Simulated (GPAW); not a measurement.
Runs of GPAW 26.7.0 on GaN. Symmetry: P6_3mc, No. 186, hexagonal system. The conventional cell has a = 3.180 Å, b = 3.180 Å, c = 5.166 Å, α = 90.00°, β = 90.00°, γ = 120.00°. Around Ga (site symmetry 3m) lie 4 N at 1.94 to 1.95 Å. N (site symmetry 3m) has 4 Ga at 1.94 to 1.95 Å as nearest neighbours. 

```csv
task,level,potentials or basis,spin,cell,band path,band points,spin axis theta (degrees),spin axis phi (degrees),eigensolver,gap on the mesh (eV),pressure (GPa),V0 of scaled cells (Å³/atom),relaxed volume (Å³/atom),B0 (GPa),largest force (eV/Å)
equation of state,LDA,"PAW data sets generated in the run's folder for this functional, pw",off,as given,-,-,-,-,-,-,-,11.51,-,214,-
band structure,r2SCAN,"GPAW PAW data sets (gpaw-data 1.2.1), pw","SOC, no magnetisation",as given,"GMKGALHA,LM,KH",80,54.7,45,-,2.54,7.2,-,-,-,0.18
relaxation of cell and atoms,revTPSS+D4,"GPAW PAW data sets (gpaw-data 1.2.1), pw",off,relaxed,-,-,-,-,davidson,1.71,0.0,-,11.63,-,-
equation of state,LDA,"JTH PAW 2.0, LDA, pw",off,as given,-,-,-,-,-,-,-,11.05,-,202,-
relaxation of cell and atoms,RPBE+D3,"the program's PAW data sets (release 1.2.1) made for this functional, pw",off,relaxed,-,-,-,-,-,1.66,-0.1,-,12.09,-,0.01
relaxation of cell and atoms,TPSS+D3,"GPAW PAW data sets (gpaw-data 1.2.1), pw",off,relaxed,-,-,-,-,davidson,1.66,0.1,-,(b),-,0.01
band structure,BEEF-vdW,"GPAW PAW data sets (gpaw-data 1.2.1), pw","SOC, no magnetisation",as given,"GMKGALHA,LM,KH",80,0,0,-,2.19,-,-,-,-,0.18
band structure,C09-vdW,"GPAW PAW data sets (gpaw-data 1.2.1), pw","SOC, no magnetisation",as given,"GMKGALHA,LM,KH",60,54.7,45,-,2.10,-,-,-,-,0.18
relaxation of cell and atoms,SCAN+D4,"GPAW PAW data sets (gpaw-data 1.2.1), pw",off,relaxed to -1 GPa,-,-,-,-,-,2.25,-1.0,-,-,-,0.01
band structure,WC,"PAW data sets generated in the run's folder for this functional, pw","SOC, no magnetisation",as given,"GMKGALHA,LM,KH",100,0,0,-,2.01,(a),-,-,-,0.17
relaxation of cell and atoms,SOGGA,"PAW data sets generated in the run's folder for this functional, pw",off,relaxed to 1 GPa,-,-,-,-,-,1.80,1.1,-,-,-,-
band structure,SCAN,"GPAW PAW data sets (gpaw-data 1.2.1), pw","SOC, no magnetisation",as given,"GMKGALHA,LM,KH",100,54.7,45,-,2.46,7.4,-,-,-,-
```

Alike in all rows: k mesh 7 × 7 × 4; cutoff (eV) 800; smearing fermi-dirac 0.05 eV.

**Question.** Fill in the values left out.

**Answer.** (a) 9.1; (b) 11.83.

Caveats: the data sets keep Ga 3d, Li 1s and Be 1s frozen, and some such compounds lay over 1.5 % in volume off other programs (some runs); the PAW data sets were made with another functional, which shifts forces and pressure a little (some runs); spin-orbit coupling was added after a scalar SCF, so levels and gaps hold it while energy, forces, pressure and moments don't (some runs); this program's spin-orbit splittings come out too wide for heavy elements (some runs); the real-space grid changes only in steps as the cell moves (some runs); the cell was scaled at fixed shape and fractional positions, which overstates the stiffness of a crystal with free parameters, most of all of layers and chains (some runs); the program truncates these outside data sets (some runs).

A k mesh can miss the band edges, and rows without SOC leave out spin-orbit coupling on Ga.

Runs at the PBE level aren't shown here.

Timing: 12 timed runs behind this (inputs of 4 atoms) took 27 s to 39 min of wall time each (median 3 min), on one thread of various Arm Neoverse and Intel Xeon processors. For example: C09-vdW band structure, 27 s; RPBE+D3 cell relaxation, 58 s; r2SCAN band structure, 2 min; LDA equation of state (2 runs), 2.8 to 4.2 min each; revTPSS+D4 cell relaxation, 14 min; SCAN+D4 cell relaxation, 39 min. Each time covers all that its run computed. The hosts were shared with other jobs.
